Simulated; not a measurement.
TiRh3:

```xyz
4
Lattice="3.8220 0.0000 0.0000 0.0000 3.8220 0.0000 0.0000 0.0000 3.8220" Properties=species:S:1:pos:R:3 pbc="T T T"
Rh    1.9110    1.9110    0.0000
Rh    1.9110    0.0000    1.9110
Rh    0.0000    1.9110    1.9110
Ti    0.0000    0.0000    0.0000
```

| Item | Value |
| --- | --- |
| Program | unnamed code |
| Task | single point |
| Functional | PBE |
| Potentials or basis | built-in PAW |
| Cutoff | 420 eV (not typed: the program's choice for these potentials) |
| k mesh | 7 × 7 × 7 |
| Occupations | fermi-dirac, width 0.05 eV |
| Spin | no spin polarisation |

On this cell: pressure 5.1 GPa; largest force zero by symmetry; band gap on the k mesh none (metal or under the smearing width).

The same run follows on a disturbed copy (atoms moved at random, drawn with an rms of 0.05 Å):

```
Rh Ti
1.0
     3.82200    0.00000    0.00000
     0.00000    3.82200    0.00000
     0.00000    0.00000    3.82200
Rh Ti
3 1
Direct
  0.50116 0.48736 0.00175
  0.49646 0.00331 0.49787
  0.99267 0.49497 0.50336
  0.99757 0.99726 0.00407
```

Problem. What changes?

Solution. The energy (extrapolated to zero smearing) moves by +5.3 meV/atom; pressure 5.4 GPa; largest force 0.557 eV/Å; band gap on the k mesh none (metal or under the smearing width).

Forces in eV/Å, atoms in the order of the input:
```
Rh  -0.235  0.463 -0.044
Rh  -0.048 -0.529  0.166
Rh   0.274  0.158 -0.054
Ti   0.009 -0.093 -0.068
```

Stress tensor (GPa, compression positive):
```
 5.33  0.03 -0.03
 0.03  5.32 -0.16
-0.03 -0.16  5.41
```

Time and hardware: of two timed runs behind this (PBE single point; inputs of 4 atoms), the shorter took 1.9 s of wall time and the longer 22 s, on 2 threads of Arm Neoverse V1. Launch command: `dft run input.yaml --threads 2 --pin off --max-ram 5120MiB --backend cpu --events-out ev --progress --plain --runs-dir out`. The hosts were shared, so the times are rough. The program was a development build.
